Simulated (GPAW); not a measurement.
# CrN (F-43m) in GPAW: single point with r2SCAN

Aim: the single point of CrN with r2SCAN.

Everything below comes from runs of GPAW 26.7.0. Logs are shortened: lines on timing, memory, paths and dates and some standing lists are left out, and cuts for length are marked. The log counts tension as positive stress, the text compression.

## 1. The crystal as given

It takes space group F-43m (No. 216, cubic). Conventional cell: a = 4.400 Å, b = 4.400 Å, c = 4.400 Å, α = 90.00°, β = 90.00°, γ = 90.00°. Cr (site symmetry -43m) has 4 N at 1.91 Å as nearest neighbours. N (site symmetry -43m) has 4 Cr at 1.91 Å as nearest neighbours.

The cell comes from a database or a generator and needn't be the stable form of this composition.

## 2. Single point, r2SCAN, collinear spin, ferromagnetic start

run.py reads:

```python
from ase.dft.bandgap import bandgap
from ase.io import write
from ase.spacegroup import crystal
from ase.units import GPa
from gpaw import GPAW, PW

# Cr 4c
# N 4a
atoms = crystal(['Cr', 'N'],
                basis=[[0.25, 0.25, 0.25],
                       [0.0, 0.0, 0.0]],
                spacegroup=216, setting=1,  # F-43m
                cellpar=[4.39971644, 4.39971644, 4.39971644, 90.0, 90.0, 90.0],
                primitive_cell=True)
atoms.set_initial_magnetic_moments([4.0, 0.0])

calc = GPAW(mode=PW(600),
            xc='MGGA_X_R2SCAN+MGGA_C_R2SCAN',
            kpts={'size': (8, 8, 8), 'gamma': True},
            occupations={'name': 'fermi-dirac', 'width': 0.05},
            nbands=15,
            maxiter=120,
            txt='gpaw.txt')
atoms.calc = calc
energy = atoms.get_potential_energy()
forces = atoms.get_forces()
stress = atoms.get_stress()
calc.write('gs.gpw')
write('result.traj', atoms)
print(f'Energy: {energy:.6f} eV')
print('Forces (eV/A):')
print(forces.round(4))
print('Stress (GPa):', (stress / GPa).round(3))
print('Moments:', calc.get_magnetic_moments().round(3))
print('Fermi level:', round(calc.get_fermi_level(), 4), 'eV')
print(f'Gap: {bandgap(calc)[0]:.4f} eV, direct: {bandgap(calc, direct=True)[0]:.4f} eV')
```

Potentials or basis: GPAW PAW data sets (gpaw-data 1.2.1), pw.

Run with:

```
$ OMP_NUM_THREADS=1 python run.py
```

gpaw.txt:

```text
__  _  _
 | _ |_)|_||  |
 |__||  | ||/\| - 26.7.0

Input parameters:
  mode=PW(ecut=600.0),
  kpts=MonkhorstPack(size=(8, 8, 8), gamma=True),
  maxiter=120,
  nbands=15,
  occupations=Occupations(name='fermi-dirac', width=0.05),
  xc=XC(name='MGGA_X_R2SCAN+MGGA_C_R2SCAN')

Diagonalizing LCAO Hamiltonian
Converting LCAO to pw mode

           Cr
       N

Atoms  # Å, Bohr magnetons
|   | symbol |        x |        y |        z |    initial magnetic moments |
|---|--------|----------|----------|----------|-----------------------------|
| 0 |     Cr | 1.099929 | 1.099929 | 1.099929 | ( 0.0000,  0.0000,  4.0000) |
| 1 |      N | 0.000000 | 0.000000 | 0.000000 | ( 0.0000,  0.0000,  0.0000) |

Unit cell  # Å
| periodic |        x |        y |        z |  lengths |    angles |
|----------|----------|----------|----------|----------|-----------|
|      yes | 0.000000 | 2.199858 | 2.199858 | 3.111069 | 60.000000 |
|      yes | 2.199858 | 0.000000 | 2.199858 | 3.111069 | 60.000000 |
|      yes | 2.199858 | 2.199858 | 0.000000 | 3.111069 | 60.000000 |

Number of symmetries: 24
Symmetry operations  # r_c * U_cc + t_c -> r_c
|    | kind |            matrix            |
|----|------|------------------------------|
|  0 |  E   |  1, 0, 0,  0, 1, 0,  0, 0, 1 |
|  1 |  σ   |  1, 0, 0,  0, 0, 1,  0, 1, 0 |
|  2 |  σ   |  1, 0,-1,  0, 1,-1,  0, 0,-1 |
|  3 |  C3  |  1, 0,-1,  0, 0,-1,  0, 1,-1 |
|  4 |  C3  |  1,-1, 0,  0,-1, 1,  0,-1, 0 |
|  5 |  σ   |  1,-1, 0,  0,-1, 0,  0,-1, 1 |
|  6 |  σ   |  0, 1, 0,  1, 0, 0,  0, 0, 1 |
|  7 |  C3  |  0, 1, 0,  0, 0, 1,  1, 0, 0 |
|  8 |  C2  |  0, 1,-1,  1, 0,-1,  0, 0,-1 |
|  9 |  S4  |  0, 1,-1,  0, 0,-1,  1, 0,-1 |
| 10 |  C3  |  0, 0, 1,  1, 0, 0,  0, 1, 0 |
| 11 |  σ   |  0, 0, 1,  0, 1, 0,  1, 0, 0 |
| 12 |  S4  |  0, 0,-1,  1, 0,-1,  0, 1,-1 |
| 13 |  C3  |  0, 0,-1,  0, 1,-1,  1, 0,-1 |
| 14 |  S4  |  0,-1, 1,  1,-1, 0,  0,-1, 0 |
| 15 |  C2  |  0,-1, 1,  0,-1, 0,  1,-1, 0 |
| 16 |  C3  |  0,-1, 0,  1,-1, 0,  0,-1, 1 |
| 17 |  S4  |  0,-1, 0,  0,-1, 1,  1,-1, 0 |
| 18 |  S4  | -1, 1, 0, -1, 0, 1, -1, 0, 0 |
| 19 |  C3  | -1, 1, 0, -1, 0, 0, -1, 0, 1 |
| 20 |  C3  | -1, 0, 1, -1, 1, 0, -1, 0, 0 |
| 21 |  S4  | -1, 0, 1, -1, 0, 0, -1, 1, 0 |
| 22 |  σ   | -1, 0, 0, -1, 1, 0, -1, 0, 1 |
| 23 |  C2  | -1, 0, 0, -1, 0, 1, -1, 1, 0 |

BZ-sampling:
  Number of BZ points: 512
  Number of IBZ points: 29

  Monkhorst-Pack size: [8, 8, 8]
  Monkhorst-Pack shift: [0.0625, 0.0625, 0.0625]

K-points  # in reciprocal-cell coordinates
|     |                                coordinates |     weight |
|-----|--------------------------------------------|------------|
|   0 | (  0.00000000,   0.00000000,   0.00000000) | 0.00195312 |
|   1 | (  0.12500000,   0.12500000,   0.00000000) | 0.01171875 |
|   2 | (  0.12500000,   0.12500000,   0.12500000) | 0.01562500 |
|   3 | (  0.25000000,   0.12500000,   0.12500000) | 0.02343750 |
|   4 | (  0.25000000,   0.25000000,   0.00000000) | 0.01171875 |
|   5 | (  0.25000000,   0.25000000,   0.12500000) | 0.04687500 |
|   6 | (  0.25000000,   0.25000000,   0.25000000) | 0.01562500 |
|   7 | (  0.37500000,   0.25000000,  -0.37500000) | 0.04687500 |
|   8 | (  0.37500000,   0.25000000,   0.12500000) | 0.04687500 |
|   9 | (  0.37500000,   0.25000000,   0.25000000) | 0.04687500 |
| ... |                                            |            |
|  28 | (  0.50000000,   0.50000000,   0.50000000) | 0.00781250 |

Plane wave coefficients: 725
Cutoff: 600.0 eV

Spin-components: 2 (collinear spins)
Bands:           15
Projectors:      11
Spin-degeneracy: 1
Datatype:        complex128

Parallelization:
  kpt:    1
  domain: 1
  band:   1

Density:
  Valence electrons: 11.0
  Components: 2
  Grid points: [18 18 18]
  Charge: 0.0  # |e|

Potential:
  Grid points: [18 18 18]

species:
  Cr:
    name:    Chromium
    Z:       24.0
    valence: 6
    core:    18
    charge:  0.0  # [|e|]
    compensation charges:
      type: gauss
      rc: 0.35  # [Å]
      lmax: 2
    cutoffs:
      filter: 2.14  # [Å]
      core: 3.04  # [Å]
    projectors
    | kind |    occ | energy [eV] | rcut [Å] |
    |------|--------|-------------|----------|
    |   4s |  1.000 |      -4.007 |    1.164 |
    |   4p |  0.000 |      -0.989 |    1.217 |
    |   3d |  5.000 |      -2.913 |    1.111 |
    |    s |        |      23.205 |    1.164 |
    |    p |        |      26.223 |    1.217 |
    |    d |        |      24.299 |    1.111 |

    Using partial waves for Cr as LCAO basis

  N:
    name:    Nitrogen
    Z:       7.0
    valence: 5
    core:    2
    charge:  0.0  # [|e|]
    compensation charges:
      type: gauss
      rc: 0.18  # [Å]
      lmax: 2
    cutoffs:
      filter: 1.11  # [Å]
      core: 0.96  # [Å]
    projectors
    | kind |    occ | energy [eV] | rcut [Å] |
    |------|--------|-------------|----------|
    |   2s |  2.000 |     -18.583 |    0.603 |
    |   2p |  3.000 |      -7.089 |    0.529 |
    |    s |        |       8.629 |    0.603 |
    |    p |        |      20.123 |    0.529 |
    |    d |        |       0.000 |    0.577 |

    Using partial waves for N as LCAO basis

Reference energy: -30064.098954  # eV

eigensolver:
  PPCG
  Converge bands: occupied
  niter=2

density mixing:
  MSR1-Mixer
  Pratt-step length: 0.05
  Maximum mixing coefficient: 0.75
  Old densities: 10
  SVD Regularization: 0.005
  Good broyden scale: 1.0
  Trust region scale: 1.0
  Backstep threshold: 4.0
  History deletion threshold: 6.0
  Fourier metric: weight=20.0, sigma=0.015

occupation numbers:
  Fermi-Dirac:
    width: 0.0500  # eV

poisson solver:
  ecut: 4800.0  # eV

xc functional:
  name: MGGA_X_R2SCAN+MGGA_C_R2SCAN with 2 nearest neighbor stencil

convergence criteria:
- Maximum [total energy] change in last 3 cyles: 0.0005 eV / valence electron
- Maximum integral of absolute [dens]ity change: 0.0001 electrons / valence electron
- Maximum integral of absolute [eigenst]ate change: 4e-08 eV^2 / valence electron
maximum number of iterations: 120

SCF iterations
|iter     | |      energy | eigst |  dens |  magmom |
|---------|-|-------------|-------|-------|---------|
|iter:   1| |  -26.903724 | +0.16 |       |  +3.9881|
|iter:   2| |  -24.599025 | -0.98 | -0.55 |  +3.9366|
|iter:   3| |  -24.232566 | -0.88 | -0.61 |  +3.5867|
|iter:   4| |  -24.411203 | -1.79 | -0.87 |  +3.2746|
|iter:   5| |  -24.622084 | -2.18 | -1.02 |  +2.6854|
|iter:   6| |  -24.674154 | -2.72 | -1.39 |  +2.3634|
|iter:   7| |  -24.683359 | -3.32 | -1.76 |  +2.2701|
|iter:   8| |  -24.687146 | -3.52 | -1.97 |  +2.1983|
|iter:   9| |  -24.687338c| -3.80 | -2.40 |  +2.1256|
|iter:  10| |  -24.687692c| -4.94 | -2.80 |  +2.1209|
|iter:  11| |  -24.687835c| -4.91 | -2.87 |  +2.1432|
|iter:  12| |  -24.687843c| -6.42 | -3.42 |  +2.1467|
|iter:  13| |  -24.687842c| -7.20 | -3.78 |  +2.1488|
|iter:  14| |  -24.687842c| -7.69c| -4.13c|  +2.1501|

Converged in 14 steps
Energy contributions relative to reference atoms: (reference = -30064.098954)

Energy contributions:
  Kinetic:          -4.989681
  Coulomb:          -0.923259
  Zero:              0.202879
  External:          0.000000
  Xc:              -18.973250
  Entropy:          -0.009062
  Spinorbit:         0.000000
  ----------------------------
  Free energy:     -24.692373
  Extrapolated:    -24.687842

dipole moment: (-14.591285, -14.591285, -14.591285)  # |e|*Ang

Total magnetic moment: (0.000000, 0.000000, 2.150095)

Local magnetic moments
|        x |        y |         z |
|----------|----------|-----------|
| 0.000000 | 0.000000 |  2.139771 |  # Cr   0
| 0.000000 | 0.000000 | -0.073340 |  # N    1

Fermi level: 8.959
Eigenvalues  # (at kpt = [0.000, 0.000, 0.000])
| band index |      eig [eV] | occ [0-1] |      eig [eV] | occ [0-1] |
|------------|---------------|-----------|---------------|-----------|
|          0 |        -8.536 |     1.000 |        -8.665 |     1.000 |
|          1 |         3.017 |     1.000 |         3.572 |     1.000 |
|          2 |         3.017 |     1.000 |         3.573 |     1.000 |
|          3 |         3.017 |     1.000 |         3.573 |     1.000 |
|          4 |         6.765 |     1.000 |        10.654 |     0.000 |
|          5 |         6.765 |     1.000 |        10.654 |     0.000 |
|          6 |        11.777 |     0.000 |        12.120 |     0.000 |
|          7 |        13.196 |     0.000 |        14.364 |     0.000 |
|          8 |        13.196 |     0.000 |        14.364 |     0.000 |
|          9 |        13.196 |     0.000 |        14.364 |     0.000 |
|         10 |        17.048 |     0.000 |        18.979 |     0.000 |
|         11 |        17.048 |     0.000 |        18.979 |     0.000 |
|         12 |        17.048 |     0.000 |        18.979 |     0.000 |
|        ... |               |           |               |           |
|         14 |        24.791 |     0.000 |        25.906 |     0.000 |

No gap
No difference between direct/indirect transitions

Forces  # eV/Ang
|        x |       y |        z |
|----------|---------|----------|
| -0.00000 | 0.00000 |  0.00000 |  # Cr   0
|  0.00000 | 0.00000 | -0.00000 |  # N    1

Stress tensor  # eV/Ang^3
|         x |         y |        z |
|-----------|-----------|----------|
|  0.031624 | -0.000000 | 0.000000 |
| -0.000000 |  0.031624 | 0.000000 |
|  0.000000 |  0.000000 | 0.031624 |

# Writing to gs.gpw (mode='')
```

Run time: 55 s. Hardware: 1 thread of Arm Neoverse V2, shared host; peak memory 0.24 GiB.

What came out:

```yaml
Free_energy: -24.6924 eV
Pressure: -5.1 GPa
Band_gap_on_the_k_mesh: none (metal or under the smearing width)
Net_moment: 2.15 μB per cell
Site_moments: Cr +2.14; N -0.07 μB
```

Caveat: the cutoff is short for stress and forces, so pressures can be off by a GPa or more; the PAW data sets were made with another functional, which shifts forces and pressure a little; a cell with one magnetic atom can't hold antiferromagnetic order, which such compounds often take. With open d or f shells a metallic result of r2SCAN can be an artefact of self-interaction; +U or a hybrid may open a gap.
